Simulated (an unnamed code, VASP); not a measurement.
# Two plane-wave programs on HBr

```
Br H
1.0
     0.00000    2.83868    3.05158
     2.79589    0.00000    3.05158
     2.79589    2.83868    0.00000
Br H
1 1
Direct
  0.50000 0.50000 0.50000
  0.00000 0.00000 0.00000
```

Change from the starting cell: volume scaled by 1.02.

Alike in both runs: task single point; functional PBE; k mesh 8 × 8 × 8; occupations fermi-dirac, width 0.05 eV; no spin polarisation.

|  | VASP | unnamed code |
| --- | --- | --- |
| version | VASP 6.6.1 | unnamed code |
| potentials or method | VASP PAW PBE potentials, release 64 (Br, H) | unnamed-code PAW |
| plane-wave cutoff (eV) | 520 | 420 |
| valence electrons in the cell | 8 | 8 |

|  | VASP | unnamed code | unnamed code less VASP |
| --- | --- | --- | --- |
| gap on the k mesh at the Fermi level (eV) | none | none | - |
| pressure (GPa) | -7.0 | -7.0 | +0.02 |
| largest component of the traceless stress (GPa) | 3.15 | 3.15 | +0.001 |

A gap of «none» marks a metal or a gap that the smearing closes. With one functional, cell and mesh, what is left measures potentials, basis and numerics.

How long it took:

|  | VASP | unnamed code |
| --- | --- | --- |
| wall time | not given | 1.4 s |
| run on | 1 core | 2 threads |
| processor | Intel Xeon Platinum 8488C (Sapphire Rapids) | Arm Neoverse V2 |
| launch command | `mpirun -np 1 vasp_std > vasp.out` | `dft run input.yaml --threads 2 --pin off --max-ram 5120MiB --backend cpu --events-out ev --progress --plain --runs-dir out` |

Each run was timed once on a host shared with other jobs, which can slow it. A time includes anything else that the run computed. The unnamed code was a development build. These times show the scale of the cost.
